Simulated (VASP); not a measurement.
Al2CuIr:

```
Al Cu Ir
1.0
     2.53485   -4.02791    0.00000
     2.53485    4.02791    0.00000
     0.00000    0.00000    5.20305
Al Cu Ir
4 2 2
Direct
  0.25000 0.25000 0.50000
  0.75000 0.75000 0.50000
  0.75000 0.25000 0.17188
  0.25000 0.75000 0.82812
  0.25000 0.25000 0.00000
  0.75000 0.75000 0.00000
  0.25000 0.75000 0.31958
  0.75000 0.25000 0.68042
```

The cell comes from a database or a generator and needn't be the stable form of this composition.

```yaml
Program: VASP 6.6.1
Task: relaxation of cell and atoms
Functional: PBE
Potentials_or_basis: VASP PAW PBE potentials, release 64 (Al, Cu, Ir)
Cutoff: 600 eV
k_mesh: 4 × 4 × 4
Occupations: gaussian, width 0.1 eV
Spin: no spin polarisation
```

At the start: pressure 4.6 GPa; volume 13.28 Å³/atom.

Problem. Where does the relaxation end?

Solution. Over 6 steps the energy falls by 5.4 meV/atom and the volume is 13.66 Å³/atom (+2.8 %); space group Cmme (No. 67, to 0.05 Å).

The path:
```
step  energy change (eV)  largest force (eV/Å)  pressure (GPa)  volume (Å³)
   1              0.0000                0.0340            4.62       106.25
   2              0.0034                0.0339           -4.63       112.25
   3             -0.0431                0.0137            0.62       109.18
   4             -0.0422                0.0147           -0.74       109.53
   5             -0.0428                0.0132           -0.45       109.34
   6             -0.0430                0.0128           -0.30       109.27
```

Final structure:
```yaml
crystal:
  lattice:
    - [2.55899, -4.06481, 0.00000]
    - [2.55899, 4.06481, 0.00000]
    - [0.00000, 0.00000, 5.25237]
  atoms:
    - { symbol: Al, position: [0.25000, 0.25000, 0.50000] }
    - { symbol: Al, position: [0.75000, 0.75000, 0.50000] }
    - { symbol: Al, position: [0.75000, 0.25000, 0.17192] }
    - { symbol: Al, position: [0.25000, 0.75000, 0.82808] }
    - { symbol: Cu, position: [0.25000, 0.25000, 0.00000] }
    - { symbol: Cu, position: [0.75000, 0.75000, 0.00000] }
    - { symbol: Ir, position: [0.25000, 0.75000, 0.31942] }
    - { symbol: Ir, position: [0.75000, 0.25000, 0.68058] }
```

Caveat: the k mesh is coarse (spacing up to 0.37 Å⁻¹), so the values aren't converged.

Timing: the PBE cell relaxation behind this (8 atoms in its input) took 5.4 min of wall time on one MPI rank of Intel Xeon 6975P-C (Granite Rapids). The command was `mpirun -np 1 vasp_std > vasp.out`. The host was shared, so the time is rough.
